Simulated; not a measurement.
# Mg2PbO4 — field gradients at the nuclei

The cell is a Materials Project structure (computed, not necessarily an observed phase), atoms as given.

Space group Pbam (No. 55); a = 5.3633, b = 9.7731, c = 3.1865 Å.

```
site  Wyckoff  site symmetry       x       y       z
  Mg       4g            ..m  0.0542  0.3172  0.0000
  Pb       2b          ..2/m  0.0000  0.0000  0.5000
  O7       4h            ..m  0.1739  0.7967  0.5000
  O8       4g            ..m  0.2651  0.0475  0.0000
```

One atom of each set is listed.

All values are calculated (DFT, r2SCAN, plane waves and PAW, scalar-relativistic, 500 eV cutoff, Γ-centred 5×3×8 k-points, Fermi–Dirac smearing 0.02 eV), not measured.

V_zz is the principal component of the electric field gradient with the largest magnitude, η = (V_xx − V_yy)/V_zz and C_Q = eQV_zz/h.

²⁵Mg: I = 5/2, Q = 199.4 mb; ¹⁷O: I = 5/2, Q = -25.58 mb. Q values from Pyykkö, Mol. Phys. 116, 1328 (2018).

```tsv
site	atoms	first shell	V_zz (10²¹ V/m²)	η	C_Q (MHz)
Mg	4	6 O at 2.04–2.45 Å	1.53	0.87	7.39
Pb	2	6 O at 2.19 Å	10.15	0.64	–
O7	4	4 Mg at 2.17–2.30 Å, 1 Pb at 2.19 Å	4.98	0.42	-3.08
O8	4	2 Mg at 2.04–2.45 Å, 2 Pb at 2.19 Å; also 1 Mg at 2.87 Å	-6.27	0.28	3.88
```

At O7 V_zz points along its one bond to Pb (within 3°).

Pb has no stable isotope with a ground-state quadrupole moment in the table, so no C_Q is given.

At this cell the r2SCAN pressure is -6 GPa, so with r2SCAN the cell would shrink if it were relaxed. The entry's cell may itself be off. The largest force is 0.3 eV/Å, so the atoms aren't at the calculated equilibrium and relaxing them would move these values. Spin–orbit coupling is left out, which by the program's warning shifts gradients at and beside Pb by some per cent, and by up to a factor of two.

The run took 57 s of wall time (58 s of CPU time) and 0.88 GiB at its peak, on 1 thread of Arm Neoverse V2 (aarch64; 8 cores open to the job, memory cap 2.5 GiB, no GPU), a shared host with a load of 0.9 a core.
